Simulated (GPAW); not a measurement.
Crystal: Sb.

```
Sb
1.0
     0.00000    2.37124    2.37124
     2.37124    0.00000    2.37124
     2.37124    2.37124    0.00000
Sb
1
Direct
  0.00000 0.00000 0.00000
```

This isn't the form of Sb at room conditions, which is rhombohedral.

| Quantity | Value |
| --- | --- |
| Program | GPAW 26.7.0 |
| Task | relaxation of cell and atoms |
| Functional | PBE |
| Potentials or basis | GPAW PAW data sets (gpaw-data 1.2.1) |
| Cutoff | 600 eV |
| Basis | pw |
| k mesh | 8 × 8 × 8 |
| Occupations | fermi-dirac, width 0.05 eV |
| Spin | no spin polarisation |

At the start: pressure 2.2 GPa; volume 26.67 Å³/atom.

Q: How do energy, volume and symmetry change on relaxing?

A: Over 3 steps the energy falls by 6.8 meV/atom and the volume is 27.55 Å³/atom (+3.3 %); space group Fm-3m (No. 225, to 0.05 Å).

The path:
```csv
step,energy change (eV),largest force (eV/Å),pressure (GPa),volume (Å³)
1,0.0000,0.0000,2.19,26.67
2,-0.0047,0.0000,1.12,27.09
3,-0.0068,0.0000,0.04,27.55
```

Final structure:
```
CELL_PARAMETERS angstrom
0.00000 2.39718 2.39718
2.39718 0.00000 2.39718
2.39718 2.39718 0.00000
ATOMIC_POSITIONS crystal
Sb 0.00000 0.00000 0.00000
```

Caveat: the real-space grid changes only in steps as the cell moves.

Cost: the PBE cell relaxation behind this took 28 s on one thread of Arm Neoverse N1. The host was shared with other jobs.
